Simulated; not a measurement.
## Sc on a Ga site in GaN, calculated

All numbers are calculated (PBE, no spin polarisation, no spin-orbit coupling; PAW set soft_2, 420 eV, k-mesh 2×2×2 shifted by half a step), not measured.

The relaxed host crystal (Kohn–Sham gap 1.71 eV):

```cif
data_structure
_symmetry_space_group_name_H-M 'P 1'
_symmetry_Int_Tables_number 1
_cell_length_a 3.2184
_cell_length_b 3.2184
_cell_length_c 5.2431
_cell_angle_alpha 90.000
_cell_angle_beta 90.000
_cell_angle_gamma 120.000
_cell_volume 47.03
loop_
_atom_site_label
_atom_site_type_symbol
_atom_site_fract_x
_atom_site_fract_y
_atom_site_fract_z
_atom_site_occupancy
Ga1 Ga 0.66667 0.33333 0.49913 1
Ga2 Ga 0.33333 0.66667 0.99913 1
N1 N 0.66667 0.33333 0.87587 1
N2 N 0.33333 0.66667 0.37587 1
```

Supercell of 36 atoms, rows of the matrix [[2,1,1],[-1,1,1],[-1,-2,1]] times the cell vectors; Sc on a Ga site at (0.667, 0.333, 0.499) in fractions of the cell above. Atoms are relaxed at the host's cell.

Distances from the Sc atom (Å), by shell of the perfect crystal:

| shell | perfect crystal | relaxed, charge 0 |
| --- | --- | --- |
| 4 N | 1.97 | 2.06 (2.06 to 2.08) |
| 12 Ga | 3.22 | 3.24 (3.22 to 3.25) |
| 1 N | 3.27 | 3.22 |

```json
{"charge": "0", "gap of the cell on the mesh (eV)": "3.20", "carriers": "none in the bands"}
```

On this mesh the host's own supercell has a gap of 3.09 eV.

Formation energy of the neutral defect: -1.93 eV, taking atoms from and to the elements' standard states (no corrections for gases), so it belongs to those chemical potentials alone.

A negative value doesn't mean that the atoms enter by themselves: with the elements as reservoirs, compounds of them would form first.

Relaxed cell at charge 0:

```
GaN Sc_Ga charge 0
1.0
     4.8275    2.7872    5.2431
    -4.8275    2.7872    5.2431
     0.0000   -5.5744    5.2431
Sc Ga N
1 17 18
Direct
  0.3870 0.3870 0.7204
  0.3877 0.7240 0.3873
  0.7240 0.0539 0.7210
  0.3877 0.0539 0.0573
  0.7240 0.3877 0.3873
  0.0539 0.7240 0.7210
  0.7218 0.7218 0.0551
  0.0557 0.0557 0.3890
  0.0539 0.3877 0.0573
  0.4452 0.7796 0.7785
  0.4462 0.1084 0.4417
  0.7796 0.4452 0.7785
  0.4452 0.4452 0.1129
  0.7775 0.7775 0.4440
  0.1084 0.1084 0.7795
  0.7775 0.1107 0.1108
  0.1084 0.4462 0.4417
  0.1107 0.7775 0.1108
  0.5192 0.5192 0.8525
  0.5142 0.8463 0.5144
  0.8463 0.1811 0.8475
  0.5142 0.1811 0.1796
  0.8463 0.5142 0.5144
  0.1811 0.8463 0.8475
  0.8476 0.8476 0.1809
  0.1822 0.1822 0.5155
  0.1811 0.5142 0.1796
  0.2285 0.5787 0.5618
  0.2361 0.9033 0.2366
  0.5787 0.2285 0.5618
  0.2285 0.2285 0.9120
  0.5703 0.5703 0.2382
  0.9033 0.9033 0.5695
  0.5703 0.9048 0.9036
  0.9033 0.2361 0.2366
  0.9048 0.5703 0.9036
```

Caveats: semilocal functionals make gaps too small, which shifts levels too; small supercell, so energies and levels can be off by tenths of an eV; the atoms kept the symmetry of the start, so a distorted state could lie lower.

Run times: 4 of the runs behind this (inputs of 4 to 36 atoms) needed 1.8 to 30 s of wall time each, on 8 threads of Arm Neoverse V1. For example: PBE single point (36 atoms), 4.1 s; PBE cell relaxation (4 atoms), 6.5 s; PBE relaxation (36 atoms), 30 s. Launch command: `dft run input.yaml --threads 8 --pin off --max-ram 16384MiB --backend cpu --events-out ev --progress --plain --runs-dir out`. This isn't a like-for-like benchmark. The machines were shared with other jobs. The program was a development build.
